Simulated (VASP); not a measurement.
# Optical spectrum of independent particles for 9 compounds in the zincblende structure

PBE, spin-orbit coupling, independent-particle dielectric function, VASP 6.6.1. Cutoff, mesh and other numerical settings are chosen for each system.

| System | ε at zero frequency, electronic | Direct gap on the mesh (eV) |
|---|---|---|
| GaN | 6.28 | 1.72 |
| GaP | 11.67 | 1.80 |
| BAs | 10.47 | 3.07 |
| AlAs | 10.00 | 1.96 |
| BeSe | 6.51 | 4.55 |
| CaSe | 4.35 | 3.14 |
| BeTe | 8.17 | 3.24 |
| CdTe | 9.78 | 0.60 |
| AgI | 5.68 | 1.11 |

Limits: The pull between electron and hole is left out; the onset follows the functional's gap, which semilocal functionals make too small; the meshes are coarse for spectra: peaks stand apart that denser ones merge, and ε at zero frequency can come out too high, most of all with small gaps.

## Input for BeTe

INCAR:
```
ALGO = Normal
CSHIFT = 0.1
EDIFF = 1E-7
ENCUT = 290
GGA = PE
GGA_COMPAT = F
ISMEAR = 0
KPAR = 4
LASPH = T
LCHARG = F
LOPTICS = T
LSORBIT = T
LWAVE = T
MAGMOM = 6*0
NBANDS = 40
NEDOS = 2000
PREC = Accurate
SIGMA = 0.02
```

KPOINTS:
```
k-points
0
Gamma
  8 8 8
```

POSCAR:
```
BeTe
1.0
    0.0000000000      2.7700000000      2.7700000000
    2.7700000000      0.0000000000      2.7700000000
    2.7700000000      2.7700000000      0.0000000000
Te Be
1 1
Direct
    0.7500000000      0.7500000000      0.7500000000
    0.0000000000      0.0000000000      0.0000000000
```

Commands:
```
cat potpaw_PBE.64/Te/POTCAR potpaw_PBE.64/Be/POTCAR > POTCAR
mpirun -np 4 vasp_ncl > vasp.out
```

Time and hardware: 9 timed runs behind this (inputs of 2 atoms) took 15 s to 2 min of wall time each (median 42 s), on 4 MPI ranks of various AMD EPYC and Intel Xeon processors. The hosts were shared with other jobs.
